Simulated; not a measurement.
# AlN: energy and pressure over a range of volumes

The task here is to estimate one member of a computed series from the others.

Method: DFT PBE, scalar-relativistic.

## The starting structure

The structure is hexagonal, space group P6_3mc (No. 186). The conventional cell has a = 3.111 Å, b = 3.111 Å, c = 4.978 Å, α = 90.00°, β = 90.00°, γ = 120.00°. Al (site symmetry 3m) has 4 N at 1.89 to 1.92 Å as nearest neighbours. N (site symmetry 3m) has 4 Al at 1.89 to 1.92 Å as nearest neighbours.

As a file:

```xyz
4
Lattice="3.1110 0.0000 0.0000 -1.5555 2.6942 0.0000 0.0000 0.0000 4.9780" Properties=species:S:1:pos:R:3 pbc="T T T"
Al    0.0000    1.7961    0.0000
Al    1.5555    0.8981    2.4890
N     0.0000    1.7961    1.9165
N     1.5555    0.8981    4.4055
```

Atoms are numbered in the order of the input: Al1, Al2, N3, N4.

The first run:

input.yaml reads:

```yaml
crystal:
  lattice:
    - [3.0689564278, 0.0, 0.0]
    - [-1.5344782139, 2.6577942296, 0.0]
    - [0.0, 0.0, 4.9107214824]
  atoms:
    - { symbol: Al, position: [0.3333333333, 0.6666666667, 0.0] }
    - { symbol: Al, position: [0.6666666667, 0.3333333333, 0.5] }
    - { symbol: "N", position: [0.3333333333, 0.6666666667, 0.385] }
    - { symbol: "N", position: [0.6666666667, 0.3333333333, 0.885] }
kpoints:
  mp_grid: { grid: [11, 11, 6] }
  band_path:
    path:
      - [0.0, 0.0, 0.0]
      - [0.5, 0.0, 0.0]
      - [0.3333333333, 0.3333333333, 0.0]
      - [0.0, 0.0, 0.0]
      - [0.0, 0.0, 0.5]
      - [0.5, 0.0, 0.5]
      - [0.3333333333, 0.3333333333, 0.5]
      - [0.0, 0.0, 0.5]
      - [0.5, 0.0, 0.5]
    npoints: 5
scf:
  occupations: { method: fermi_dirac, width: 0.02 }
hamiltonian:
  xc: pbe
  pseudopotentials: { kind: all_electron, lapw: { basis_error: 0.001 } }
output:
  forces: true
  stress: true
  eigenvalues: true
```

Launch:

```
$ dft run input.yaml --threads 1 --pin off --max-ram 4096MiB --backend cpu --events-out ev --progress --plain --runs-dir out
```

Among the steps run: Volume × 0.96, LAPW; Volume × 0.96, PAW; Volume × 0.96, crystal datasets; Volume × 0.99, LAPW; Volume × 0.99, PAW; Volume × 0.99, crystal datasets; Volume × 1.02, LAPW; Volume × 1.02, PAW; Volume × 1.02, crystal datasets; Volume × 1.06, LAPW; Volume × 1.06, PAW; Volume × 1.06, crystal datasets.

One of the session's tables, all rows but one given; the rest of the session is left out.

It belongs to the step «Fits». 

```
          method  volume (Å³/atom)  gap on the k mesh (eV)  largest force (eV/Å)
            LAPW            10.014                    4.52                 0.184
            LAPW            10.327                    4.25                 0.182
            LAPW            10.640                    3.99                 0.180
            LAPW            11.057                    3.66                 0.177
             PAW            10.014                    4.52                 0.182
             PAW            10.327                    4.24                 0.181
             PAW            10.640                       ?                     ?
             PAW            11.057                    3.65                 0.177
crystal datasets            10.014                    4.52                 0.184
crystal datasets            10.327                    4.25                 0.182
crystal datasets            10.640                    3.99                 0.180
crystal datasets            11.057                    3.66                 0.177
```

**Question.** Estimate the row for PAW, 10.640.

The run gave: gap on the k mesh (eV): 3.98; largest force (eV/Å): 0.179. In the column «gap on the k mesh (eV)» it lies between crystal datasets, 11.057 (3.66) and LAPW, 10.640 (3.99).

Limits of these values: Warnings in the runs' records: crystal datasets made.

Cost: 12 timed runs behind this (inputs of 4 atoms) took 4.1 to 48 s of wall time each (median 14 s), on one thread of Arm Neoverse V1. The hosts were shared, so the times are rough. The program was a development build.
